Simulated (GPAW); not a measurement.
# CdS (Greenockite) (P6_3mc) in GPAW: a series of runs, part 2 of 2

GPAW 26.7.0.

### Step 3. Band structure, GLLB-SC

run.py

```python
from ase.dft.bandgap import bandgap
from ase.io import read, write
from gpaw import GPAW, PW

atoms = read('POSCAR')

calc = GPAW(mode=PW(600),
            xc='GLLBSC',
            kpts={'size': (6, 6, 3), 'gamma': True},
            occupations={'name': 'fermi-dirac', 'width': 0.05},
            nbands=31,
            convergence={'density': 1e-05, 'energy': 1e-05},
            maxiter=150,
            txt='gpaw.txt')
atoms.calc = calc
energy = atoms.get_potential_energy()
calc.write('gs.gpw')
write('result.traj', atoms)
print('Fermi level:', round(calc.get_fermi_level(), 4), 'eV')
print(f'Gap: {bandgap(calc)[0]:.4f} eV, direct: {bandgap(calc, direct=True)[0]:.4f} eV')

path = atoms.cell.bandpath('GMKGALHA,LM,KH', npoints=100, eps=1e-4)
bs_calc = calc.fixed_density(kpts=path, symmetry='off', nbands=51,
                             convergence={'bands': 'CBM+6.0', 'eigenstates': 1e-6}, txt='bands.txt')
bs = bs_calc.band_structure()
bs.write('bs.json')
print(f'Gap on the path: {bandgap(bs_calc)[0]:.4f} eV')

homo, lumo = bs_calc.get_homo_lumo()
response = calc.hamiltonian.xc.response
dxc_pot = response.calculate_discontinuity_potential(homo, lumo)
ks_gap, dxc = bs_calc.hamiltonian.xc.response.calculate_discontinuity(dxc_pot)
print(f'Kohn-Sham gap {ks_gap:.4f} eV, discontinuity {dxc:.4f} eV, gap {ks_gap + dxc:.4f} eV')
```

POSCAR

```
CdS
1.0
    4.1500000000      0.0000000000      0.0000000000
   -2.0750000000      3.5940054257      0.0000000000
    0.0000000000      0.0000000000      6.7370000000
Cd S
2 2
Direct
    0.6666666667      0.3333333333      0.5000000000
    0.3333333333      0.6666666667      0.0000000000
    0.6666666667      0.3333333333      0.8750000000
    0.3333333333      0.6666666667      0.3750000000
```

Potentials or basis: the program's PAW data sets (release 1.2.1) made for this functional, pw.

Started as:

```
$ OMP_NUM_THREADS=1 python run.py
```

gpaw.txt:

```text
___ ___ ___ _ _ _
 |   |   |_  | | | |
 | | | | | . | | | |
 |__ |  _|___|_____|  26.7.0
 |___|_|

Input parameters:
  convergence: {density: 1e-05,
                energy: 1e-05}
  kpts: {gamma: True,
         size: (6, 6, 3)}
  maxiter: 150
  mode: {ecut: 600.0,
         name: pw}
  nbands: 31
  occupations: {name: fermi-dirac,
                width: 0.05}
  xc: GLLBSC

System changes: positions, numbers, cell, pbc, initial_charges, initial_magmoms

Initialize ...

species:
  Cd:
    name:    Cadmium
    Z:       48.0
    valence: 12
    core:    36
    charge:  0.0  # [|e|]
    compensation charges:
      type: gauss
      rc: 0.38  # [Å]
      lmax: 2
    cutoffs:
      filter: 2.12  # [Å]
      core: 2.62  # [Å]
    projectors
    | kind |    occ | energy [eV] | rcut [Å] |
    |------|--------|-------------|----------|
    |   5s |  2.000 |      -8.047 |    1.191 |
    |   5p |  0.000 |      -3.235 |    1.228 |
    |   4d | 10.000 |     -14.478 |    1.164 |
    |    s |        |      19.165 |    1.191 |
    |    p |        |      23.976 |    1.228 |
    |    d |        |      12.733 |    1.164 |

    Using partial waves for Cd as LCAO basis

  S:
    name:    Sulfur
    Z:       16.0
    valence: 6
    core:    10
    charge:  0.0  # [|e|]
    compensation charges:
      type: gauss
      rc: 0.24  # [Å]
      lmax: 2
    cutoffs:
      filter: 1.77  # [Å]
      core: 1.66  # [Å]
    projectors
    | kind |    occ | energy [eV] | rcut [Å] |
    |------|--------|-------------|----------|
    |   3s |  2.000 |     -20.260 |    0.974 |
    |   3p |  4.000 |     -10.120 |    0.979 |
    |    s |        |       6.952 |    0.974 |
    |    p |        |      17.091 |    0.979 |
    |    d |        |       0.000 |    0.900 |

    Using partial waves for S as LCAO basis

Reference energy: -325883.514532  # eV

Spin-paired calculation

Convergence criteria:
 Maximum [total energy] change in last 3 cyles: 1e-05 eV / valence electron
 Maximum integral of absolute [dens]ity change: 1e-05 electrons / valence electron
 Maximum integral of absolute [eigenst]ate change: 4e-08 eV^2 / valence electron
 Maximum number of scf [iter]ations: 150
 (Square brackets indicate name in SCF output, whereas a 'c' in
 the SCF output indicates the quantity has converged.)

Symmetries present (total): 6

  ( 1  1  0)  ( 1  0  0)  ( 0  1  0)  ( 0 -1  0)  (-1  0  0)  (-1 -1  0)
[... 23 lines left out ...]
  Using FFTW library
  ScaLapack parameters: grid=1x1, blocksize=None
  Wavefunction extrapolation:
    Improved wavefunction reuse through dual PAW basis

Occupation numbers: Fermi-Dirac:
  width: 0.0500  # eV

Eigensolver
   Davidson(niter=2)

Densities:
  Coarse grid: 24*24*40 grid
  Fine grid: 48*48*80 grid
  Total Charge: 0.000000

Density mixing:
  Method: separate
  Backend: msr1
  Linear mixing parameter: 0.05
  old densities: 10
  Width of damping distribution: 1.1
  Damping of long wavelength oscillations: 20

Hamiltonian:
  XC and Coulomb potentials evaluated on a 48*48*80 grid
  Using the GLLBSC Exchange-Correlation functional
  External potential:
    NoExternalPotential

XC parameters: GLLBSC functional being used consists of
  -----------------------------------------------------------------------
  | Weight | Module     | Description                                   |
  -----------------------------------------------------------------------
  |  1.000 | SCREENING  | GGA_X_PBE_SOL with 2 nearest neighbor stencil |
  |  1.000 | RESPONSE   | eps=0.0500 eV                                 |
  |  1.000 | XC         | GGA_C_PBE_SOL with 2 nearest neighbor stencil |
  -----------------------------------------------------------------------

Number of atoms: 4
Number of atomic orbitals: 26
Number of bands in calculation: 31
Number of valence electrons: 36
Bands to converge: occupied

... initialized

Initializing position-dependent things.

Density initialized from atomic densities
Creating initial wave functions:
  26 bands from LCAO basis set
  5 bands from random numbers

            S

            Cd
        S

        Cd

Atomic positions and initial magnetic moments

Positions:
   0 Cd     2.075000    1.198002    3.368500    ( 0.0000,  0.0000,  0.0000)
   1 Cd    -0.000000    2.396004    0.000000    ( 0.0000,  0.0000,  0.0000)
   2 S      2.075000    1.198002    5.894875    ( 0.0000,  0.0000,  0.0000)
   3 S     -0.000000    2.396004    2.526375    ( 0.0000,  0.0000,  0.0000)

Unit cell:
           periodic     x           y           z      points  spacing
  1. axis:    yes    4.150000    0.000000    0.000000    24     0.1498
  2. axis:    yes   -2.075000    3.594005    0.000000    24     0.1498
  3. axis:    yes    0.000000    0.000000    6.737000    40     0.1684

  Lengths:   4.150000   4.150000   6.737000
  Angles:   90.000000  90.000000 120.000000

Effective grid spacing dv^(1/3) = 0.1634

iter:   1   -15.671555
iter:   2   -15.268438   -0.97  -1.11
iter:   3   -15.223604   -0.92  -1.08
iter:   4   -14.495827   -1.57  -1.14
iter:   5   -13.756956   -1.52  -1.15
iter:   6   -13.860403   -2.17  -1.61
iter:   7   -13.693564   -1.70  -1.53
iter:   8   -13.748120   -2.93  -2.35
iter:   9   -13.712771   -3.92  -2.48
iter:  10   -13.699381   -4.45  -2.61
iter:  11   -13.716968   -3.80  -2.50
iter:  12   -13.724509   -5.14  -2.80
iter:  13   -13.728520   -5.44  -3.19
iter:  14   -13.727909   -6.31  -4.00
iter:  15   -13.726978   -6.87  -4.23
iter:  16   -13.727017   -7.45c -4.52
iter:  17   -13.727161c  -8.20c -5.18c

Converged after 17 iterations.

Dipole moment: (-0.000015, 0.000008, 2.952768) |e|*Ang

Energy contributions relative to reference atoms: (reference = -325883.514532)

Kinetic:        +95.467886
Potential:      -87.355001
External:        +0.000000
XC:             -22.384031
Entropy (-ST):   -0.000000
Local:           +0.543984
SIC:             +0.000000
--------------------------
Free energy:    -13.727161
Extrapolated:   -13.727161

GLLBSC response reference energy: 1.92805 eV (from HOMO)

Showing only first 2 kpts
 Kpt  Band  Eigenvalues  Occupancy
  0    16      1.92780    2.00000
  0    17      1.92780    2.00000
  0    18      3.61651    0.00000
  0    19      5.09721    0.00000

  1    16      1.73959    2.00000
  1    17      1.73959    2.00000
  1    18      4.74782    0.00000
  1    19      5.21182    0.00000

Fermi level: 2.79996

Gap: 1.689 eV
Transition (v -> c):
  (s=0, k=0, n=17, [0.00, 0.00, 0.00]) -> (s=0, k=0, n=18, [0.00, 0.00, 0.00])
No difference between direct/indirect transitions
Writing to gs.gpw (mode='')
```

bands.txt:

```text
___ ___ ___ _ _ _
 |   |   |_  | | | |
 | | | | | . | | | |
 |__ |  _|___|_____|  26.7.0
 |___|_|

Input parameters:
  convergence: {bands: CBM+6.0,
                eigenstates: 1e-06}
  gpts: [24 24 40]
  kpts: {cell: Cell([[2.075, -3.5940054257054204, 0.0], [2.075, 3.5940054257054204, 0.0], [0.0, 0.0, 6.737]]),
         kpts: [[0.         0.         0.        ]
[... 215 lines left out ...]
  0    16      1.92780    2.00000
  0    17      1.92780    2.00000
  0    18      3.61651    0.00000
  0    19      5.09721    0.00000

  1    16      1.88516    2.00000
  1    17      1.91804    2.00000
  1    18      3.70957    0.00000
  1    19      5.15796    0.00000

Fermi level: 2.79996

Gap: 1.689 eV
Transition (v -> c):
  (s=0, k=0, n=17, [0.00, 0.00, 0.00]) -> (s=0, k=0, n=18, [0.00, 0.00, 0.00])
No difference between direct/indirect transitions
```

What came out:

| Quantity | Value |
| --- | --- |
| Band gap on the k mesh with the derivative discontinuity | 2.44 eV |
| Band gap of the Kohn-Sham levels | 1.69 eV |
| Derivative discontinuity | 0.75 eV |

Levels at the corners of the path, in eV from the valence-band top:
| point | band 16 | band 17 | band 18 | band 19 | band 20 | band 21 |
| --- | --- | --- | --- | --- | --- | --- |
| Γ | -0.03 | 0.00 | 0.00 | 1.69 | 3.17 | 6.79 |
| M | -1.75 | -1.19 | -0.69 | 4.04 | 4.23 | 5.52 |
| K | -1.72 | -1.72 | -1.50 | 5.10 | 5.31 | 5.31 |
| Γ | -0.03 | 0.00 | 0.00 | 1.69 | 3.17 | 6.79 |
| A | -0.37 | -0.37 | -0.37 | 3.24 | 3.24 | 6.56 |
| L | -1.25 | -1.24 | -1.24 | 3.88 | 3.88 | 5.72 |
| H | -2.24 | -1.04 | -1.04 | 4.71 | 4.71 | 6.53 |
| A | -0.37 | -0.37 | -0.37 | 3.24 | 3.24 | 6.56 |
| L | -1.25 | -1.24 | -1.24 | 3.88 | 3.88 | 5.72 |
| M | -1.75 | -1.19 | -0.69 | 4.04 | 4.23 | 5.52 |
| K | -1.72 | -1.72 | -1.50 | 5.10 | 5.31 | 5.31 |
| H | -2.24 | -1.04 | -1.04 | 4.71 | 4.71 | 6.53 |

Caveat: the GLLB-SC gap is the Kohn-Sham gap of the path plus the derivative discontinuity; a model potential gives levels but no total energy.

### Step 4. Band structure, PBEsol

run.py

```python
from ase.dft.bandgap import bandgap
from ase.io import read, write
from ase.units import GPa
from gpaw import GPAW, PW, setup_paths

setup_paths.insert(0, '.')

atoms = read('POSCAR')

calc = GPAW(mode=PW(600),
            xc='PBEsol',
            kpts={'size': (6, 6, 3), 'gamma': True},
            occupations={'name': 'fermi-dirac', 'width': 0.05},
            nbands=31,
            convergence={'density': 1e-05, 'energy': 1e-05},
            maxiter=150,
            txt='gpaw.txt')
atoms.calc = calc
energy = atoms.get_potential_energy()
forces = atoms.get_forces()
stress = atoms.get_stress()
calc.write('gs.gpw')
write('result.traj', atoms)
print(f'Energy: {energy:.6f} eV')
print('Forces (eV/A):')
print(forces.round(4))
print('Stress (GPa):', (stress / GPa).round(3))
print('Fermi level:', round(calc.get_fermi_level(), 4), 'eV')
print(f'Gap: {bandgap(calc)[0]:.4f} eV, direct: {bandgap(calc, direct=True)[0]:.4f} eV')

path = atoms.cell.bandpath('GMKGALHA,LM,KH', npoints=100, eps=1e-4)
bs_calc = calc.fixed_density(kpts=path, symmetry='off', nbands=51,
                             convergence={'bands': 'CBM+6.0', 'eigenstates': 1e-6}, txt='bands.txt')
bs = bs_calc.band_structure()
bs.write('bs.json')
print(f'Gap on the path: {bandgap(bs_calc)[0]:.4f} eV')
```

POSCAR is that of step 3.

Potentials or basis: PAW data sets generated in the run's folder for this functional, pw.

Started as:

```
$ gpaw-setup -f PBEsol Cd S
$ OMP_NUM_THREADS=1 python run.py
```

It converged, with:

```yaml
Free_energy: -14.0357 eV
Pressure: -1.2 GPa
Largest_force: 0.065 eV/Å
Band_gap_on_the_k_mesh: 1.04 eV, direct
Band_gap_along_the_path: 1.04 eV, direct
```

Forces in eV/Å, atoms in the order of the input:
```
Cd   0.000  0.000 -0.064
Cd   0.000  0.000 -0.065
S    0.000  0.000  0.064
S    0.000  0.000  0.064
```

Stress tensor (GPa, compression positive):
```
-1.37  0.00  0.00
 0.00 -1.37  0.00
 0.00  0.00 -0.80
```

Levels at the corners of the path, in eV from the valence-band top:
```tsv
point	band 16	band 17	band 18	band 19	band 20	band 21
Γ	-0.05	0.00	0.00	1.04	2.65	6.32
M	-1.90	-1.32	-0.75	3.58	3.75	4.97
K	-1.88	-1.88	-1.63	4.49	4.99	4.99
Γ	-0.05	0.00	0.00	1.04	2.65	6.32
A	-0.40	-0.40	-0.40	2.71	2.71	6.02
L	-1.35	-1.34	-1.34	3.33	3.33	5.26
H	-2.44	-1.13	-1.13	4.26	4.26	5.94
A	-0.40	-0.40	-0.40	2.71	2.71	6.02
L	-1.35	-1.34	-1.34	3.33	3.33	5.26
M	-1.90	-1.32	-0.75	3.58	3.75	4.97
K	-1.88	-1.88	-1.63	4.49	4.99	4.99
H	-2.44	-1.13	-1.13	4.26	4.26	5.94
```

### Step 5. The runs side by side

```csv
level,potentials or basis,gap on the mesh (eV),largest force (eV/Å)
vdW-DF2,"GPAW PAW data sets (gpaw-data 1.2.1), pw",1.04,0.07
GLLB-SC,"the program's PAW data sets (release 1.2.1) made for this functional, pw",2.44,-
PBEsol,"PAW data sets generated in the run's folder for this functional, pw",1.04,0.06
```

Alike in all rows: task band structure; no spin polarisation; cell as given; k mesh 6 × 6 × 3; cutoff (eV) 600; smearing fermi-dirac 0.05 eV.

Caveats: the PAW data sets were made with another functional, which shifts forces and pressure a little (some runs); the GLLB-SC gap is the Kohn-Sham gap of the path plus the derivative discontinuity (some runs); a model potential gives levels but no total energy (some runs).

Total energies depend on the potentials used, so only differences within one code and one set of settings carry meaning.

### Step 6. Comparison with measurements

Step 2. A measured gap of CdS is 2.5809 eV (quoted in “Isotope dependence of band-gap energy”, 2008, arxiv:0807.2152); the calculated 1.04 eV misses it by -1.54 eV. So large a miss can be the level of theory's own, or it may mean another phase, state or a wrong row. Spin-orbit coupling on Cd is left out. The value is that of vdW-DF2, without temperature or zero-point motion.

Step 3. Measured gap of CdS: 2.5809 eV (quoted in “Isotope dependence of band-gap energy”, 2008, arxiv:0807.2152). This calculation gives 2.44 eV (-0.15 eV). Spin-orbit coupling on Cd is left out. The value is that of GLLB-SC, without temperature or zero-point motion.

Step 4. Against the measured gap of CdS, 2.5809 eV (quoted in “Isotope dependence of band-gap energy”, 2008, arxiv:0807.2152), the calculated 1.04 eV is off by -1.54 eV. So large a miss can be the level of theory's own, or it may mean another phase, state or a wrong row. Spin-orbit coupling on Cd is left out. The value is that of PBEsol, without temperature or zero-point motion. Semilocal functionals fall short of measured gaps as a rule.
